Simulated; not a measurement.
Crystal: VClO.

```
V Cl O
1.0
     3.30000    0.00000    0.00000
     0.00000    3.78000    0.00000
     0.00000    0.00000    7.91000
V Cl O
2 2 2
Direct
  0.50000 0.00000 0.88520
  0.00000 0.50000 0.11480
  0.00000 0.00000 0.67210
  0.50000 0.50000 0.32790
  0.00000 0.00000 0.04580
  0.50000 0.50000 0.95420
```

Base run:

```yaml
Program: an electronic-structure code
Functional: PBEsol
Potentials_or_basis: built-in PAW
Cutoff: "420 eV (not typed: the program's choice for these potentials)"
k_mesh: 8 × 7 × 4
Occupations: fermi-dirac, width 0.05 eV
Spin: collinear spin, ferromagnetic start
Starting_moments: "[2.0, 2.0, 0.0, 0.0, 0.0, 0.0] μB"
Hubbard_terms: V d U = 2 eV
```

Its results: band gap on the k mesh 0.67 eV, indirect (least direct gap 0.69 eV); pressure 0.2 GPa; net moment 4.00 μB per cell; site moments V +1.52; Cl -0.01; O -0.01 μB; largest force 0.044 eV/Å.

Problem. The run is repeated on the same cell with these changes: hubbard terms from V d U = 2 eV to V d U = 5 eV. What comes out?

Solution. Band gap on the k mesh 2.56 eV, indirect (least direct gap 2.58 eV); pressure 3.0 GPa; net moment 4.00 μB per cell; site moments V +1.55; Cl -0.02; O -0.03 μB; largest force 0.295 eV/Å.

Caveats: the magnetic or orbital state may not be the lowest; the PAW data sets come from PBE, with cores solved anew for the run's functional, which leaves a small shift of forces and pressure.

A k mesh can miss the band edges.

Of two timed runs behind this (PBEsol+U band structure; inputs of 6 atoms), the shorter took 4.7 min of wall time and the longer 5.1 min, on 2 threads of Arm Neoverse N1. Launch command: `dft run input.yaml --threads 2 --pin off --max-ram 5632MiB --backend cpu --events-out ev --progress --plain --runs-dir out`. The hosts were shared with other jobs. The program was a development build.
